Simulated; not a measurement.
A plane-wave DFT run (scalar-relativistic PAW potentials unless the input names others): input and command.

```yaml
crystal:
  lattice:
    - [3.6425059525, 0.0, 0.0]
    - [-1.8212529762, 3.1545026883, 0.0]
    - [0.0, 0.0, 6.1040454742]
  atoms:
    - { symbol: Zn, position: [0.3333333333, 0.6666666667, 0.0036216736] }
    - { symbol: Zn, position: [0.6666666667, 0.3333333333, 0.5036216736] }
    - { symbol: Se, position: [0.3333333333, 0.6666666667, 0.3713783264] }
    - { symbol: Se, position: [0.6666666667, 0.3333333333, 0.8713783264] }
basis:
  ecutwfc: 500
kpoints:
  mp_grid: { grid: [12, 12, 6] }
hamiltonian:
  xc: r2scan
scf:
  occupations: { method: gaussian, width: 0.02 }
  max_iter: 50
output:
  forces: true
  eigenvalues: true
  stress: true
total_charge: 6
```

```bash
dft run input.yaml --threads 1 --pin off --max-ram 2560MiB --backend cpu --events-out ev --progress --plain --runs-dir out
```

Abridged log:
```
Pseudopotentials: kind: paw
Pseudopotential: Zn, paw, valence charge 12, recommended cutoff 500 eV (meta_gga)
Pseudopotential: Se, paw, valence charge 16, recommended cutoff 500 eV (meta_gga)
Functional definition: r2SCAN
Crystal: 4 atoms, lattice volume = 70.137 Å³
Basis set: ecut = 500 eV, 1763 PW (Γ), exchange–correlation on 108×108×180 points (64 copies of the dense FFT grid, shifted against one another)
Bands: 30, of which v1, the nominal top of the filled ones, is band 25 counted from 1 (24 counted from 0)
Symmetry: 12 space group operations
Space group: P63mc (ITA 186), of the structure as read, at distance tolerance 4.1e-5 Å
k-points: 76 of 864 (time reversal used)
Initial density: superposition of atomic densities (neutral atoms scaled as one to the charged cell's electrons: chi_scale 0, normalization atom), corrected by the library's trained network
Initial wavefunctions: pseudopotential atomic-orbital guess
Functional: x = r2scan, c = r2scan; τ floored in thin density (d = 2e-4 eV/Å³)
SCF iter   1: F=—  HF=-17699.866742 eV  |F-HF|=—  |Δ(HF+E_count)|=         —  Δρ=4.37e-1  dr2=7.66e1  dr2_τ=1.45e-1  ethr=1.77e-3  ⟨swp⟩=6.2  Hψ=10215  notcnv=0
SCF iter   2: F=—  HF=-17724.841261 eV  |F-HF|=—  |Δ(HF+E_count)|=    2.50e1  Δρ=1.00e0  dr2=4.48e2  dr2_τ=1.40e0  ethr=1.77e-3  ⟨swp⟩=6.6  Hψ=8361  notcnv=0  defer=71  recentre
SCF iter   3: F=—  HF=-17675.460655 eV  |F-HF|=—  |Δ(HF+E_count)|=    4.94e1  Δρ=2.84e-1  dr2=3.36e1  dr2_τ=1.59e0  ethr=1.77e-3  ⟨swp⟩=4.9  Hψ=7332  notcnv=0  defer=54
SCF iter   4: F=—  HF=-17660.813968 eV  |F-HF|=—  |Δ(HF+E_count)|=    1.46e1  Δρ=7.37e-2  dr2=3.17e0  dr2_τ=1.20e-2  ethr=1.77e-3  ⟨swp⟩=4.2  Hψ=6494  notcnv=0  defer=75
SCF iter   5: F=—  HF=-17660.353700 eV  |F-HF|=—  |Δ(HF+E_count)|=   4.60e-1  Δρ=4.77e-2  dr2=1.37e0  dr2_τ=4.32e-3  ethr=1.77e-3  ⟨swp⟩=2.1  Hψ=3206  notcnv=0  defer=74
SCF iter   6: F=—  HF=-17660.065164 eV  |F-HF|=—  |Δ(HF+E_count)|=   2.89e-1  Δρ=8.01e-3  dr2=2.33e-2  dr2_τ=2.60e-4  ethr=1.77e-3  ⟨swp⟩=2.9  Hψ=3955  notcnv=0  defer=74
SCF iter   7: F=—  HF=-17660.072666 eV  |F-HF|=—  |Δ(HF+E_count)|=   7.50e-3  Δρ=5.67e-3  dr2=1.45e-2  dr2_τ=6.21e-5  ethr=4.66e-5  ⟨swp⟩=2.1  Hψ=3687  notcnv=0  defer=74
SCF iter   8: F=—  HF=-17660.070804 eV  |F-HF|=—  |Δ(HF+E_count)|=   1.86e-3  Δρ=1.50e-3  dr2=1.12e-3  dr2_τ=5.17e-6  ethr=2.89e-5  ⟨swp⟩=3.5  Hψ=3580  notcnv=0  defer=74
SCF iter   9: F=—  HF=-17660.070621 eV  |F-HF|=—  |Δ(HF+E_count)|=   1.83e-4  Δρ=3.42e-4  dr2=5.18e-5  dr2_τ=1.35e-7  ethr=2.24e-6  ⟨swp⟩=2.0  Hψ=2926  notcnv=0  defer=74
SCF iter  10: F=—  HF=-17660.070613 eV  |F-HF|=—  |Δ(HF+E_count)|=   7.81e-6  Δρ=2.18e-5  dr2=2.44e-7  dr2_τ=3.80e-9  ethr=1.04e-7  ⟨swp⟩=2.7  Hψ=4195  notcnv=0  defer=74
SCF iter  11: F=-17660.070613 eV  HF=-17660.070613 eV  |F-HF|=2.59e-8  |Δ(HF+E_count)|=   6.56e-8  Δρ=7.84e-6  dr2=2.97e-8  dr2_τ=3.65e-10  ethr=2.00e-10  ⟨swp⟩=9.6  Hψ=12098  notcnv=0
SCF 1 converged in 11 iterations: F = -17660.070613 eV  dr2 = 2.97e-8
SCF converged after 11 iterations
Free energy (F): -17660.070613 eV
Harris-Foulkes:  -17660.070613 eV  (|F-HF|=2.59e-8)
Internal energy: -17660.070287 eV  (E = F + TS)
E sigma→0 (E₀):  -17660.070450 eV
Entropy (-TS):   -0.000326 eV (-0.082 meV/atom)
Fermi energy:    7.231630 eV
--- Forces (eV/Å), atoms counted from 1 ---
  atom   1  Zn     0.00000000     0.00000000     0.22995377
  atom   2  Zn     0.00000000     0.00000000     0.22995377
  atom   3  Se     0.00000000     0.00000000    -0.23002265
  atom   4  Se     0.00000000     0.00000000    -0.23002265
--- Stress (GPa, compression-positive) ---
       30.376704       0.000000       0.000000
        0.000000      30.376704       0.000000
        0.000000       0.000000      34.313984
  P = ⅓ Tr σ = 31.6891 GPa (316.891 kbar)
```

**Question.** What should be changed?

**Answer.** The fault is a net charge on a solid that should be neutral, 6 electrons a cell too few, offset by a uniform background, so that energy and pressure hang on that convention (total_charge: not typed → 6, the first being the value of the sound run). Setting it back cures it. The run converged all the same, with a total energy on another zero, pressure 31.69 GPa (with the neutralising background of the charged cell), largest force 0.230 eV/Å, no gap on the mesh, so convergence alone doesn't show that an input is right. A reference run on usual settings, whose relaxation ended at this geometry, converged, and the end of its own relaxation has pressure 30.00 GPa, largest force 0.000 eV/Å, gap on the mesh 2.88 eV (its cell was held, or driven to that pressure on purpose).

Time: 21 s on 1 thread of Intel(R) Xeon(R) 6975P-C (Granite Rapids), with other jobs on the host, peak memory 0.56 GiB.